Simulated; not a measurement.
Crystal: LuB2Os3.

```
Os Lu B
1.0
     5.45500    0.00000    0.00000
    -2.72750    4.72417    0.00000
     0.00000    0.00000    3.06400
Os Lu B
3 1 2
Direct
  0.00000 0.50000 0.50000
  0.50000 0.50000 0.50000
  0.50000 0.00000 0.50000
  0.00000 0.00000 0.00000
  0.66667 0.33333 0.00000
  0.33333 0.66667 0.00000
```

```yaml
Program: an electronic-structure code
Task: single point
Functional: PBE
Potentials_or_basis: built-in PAW
Cutoff: "420 eV (not typed: the program's choice for these potentials)"
k_mesh: 6 × 6 × 9
Occupations: fermi-dirac, width 0.05 eV
Spin: no spin polarisation
```

On this cell: pressure 3.1 GPa; largest force under 0.003 eV/Å; band gap on the k mesh none (metal or under the smearing width).

The same run follows on a disturbed copy (atoms moved at random, drawn with an rms of 0.05 Å):

```
Os Lu B
1.0
     5.45500    0.00000    0.00000
    -2.72750    4.72417    0.00000
     0.00000    0.00000    3.06400
Os Lu B
3 1 2
Direct
  0.99660 0.50050 0.49736
  0.49341 0.49727 0.50335
  0.50516 0.99981 0.49614
  0.99808 0.00344 0.00271
  0.66722 0.33981 0.99218
  0.33199 0.66235 0.98203
```

**Question.** What does the disturbed cell give?

**Answer.** The energy (extrapolated to zero smearing) moves by +7.2 meV/atom; pressure 3.4 GPa; largest force 0.887 eV/Å; band gap on the k mesh none (metal or under the smearing width).

Forces on the atoms (eV/Å):
```
Os   0.085  0.169 -0.248
Os   0.310 -0.129 -0.499
Os  -0.253  0.064 -0.187
Lu   0.145 -0.117 -0.049
B   -0.002 -0.320  0.213
B   -0.285  0.334  0.770
```

Stress tensor (GPa, compression positive):
```
 7.11 -0.37 -0.15
-0.37  5.10  0.07
-0.15  0.07 -1.98
```

Of two timed runs behind this (PBE single point; inputs of 6 atoms), the shorter took 7.3 s of wall time and the longer 46 s, on 2 threads of Arm Neoverse V1. Launch command: `dft run input.yaml --threads 2 --pin off --max-ram 5120MiB --backend cpu --events-out ev --progress --plain --runs-dir out`. The hosts were shared, and the program was a development build.
